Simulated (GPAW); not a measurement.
SnS2 (Berndtite-2T), 3 atoms in the cell. It takes space group P-3m1 (No. 164, trigonal). The conventional cell has a = 3.639 Å, b = 3.639 Å, c = 5.868 Å, α = 90.00°, β = 90.00°, γ = 120.00°. Sn (site symmetry -3m) is surrounded by 6 S at 2.56 Å. Around S (site symmetry 3m) lie 3 Sn at 2.56 Å. 

- Program: GPAW 26.7.0
- Task: band structure
- Functional: RPBE
- Potentials or basis: the program's PAW data sets (release 1.2.1) made for this functional
- Cutoff: 600 eV
- Basis: pw
- k mesh: 8 × 8 × 5
- Occupations: fermi-dirac, width 0.05 eV
- Spin: no spin polarisation
- Maxiter: 150
- Band path: GMKGALHA,LM,KH
- Band points: 100

Potentials or basis: the program's PAW data sets (release 1.2.1) made for this functional, pw.

Run with:

```bash
$ OMP_NUM_THREADS=1 python run.py
```

Hardware: 1 thread of Arm Neoverse V1 (shared host).

How long does it take, and how much memory?

It took 2.1 min on 1 thread of Arm Neoverse V1, with other jobs on the host, peak memory 0.41 GiB. Counts: scf iterations 15, plane waves 2297, bands 24, k points 40.
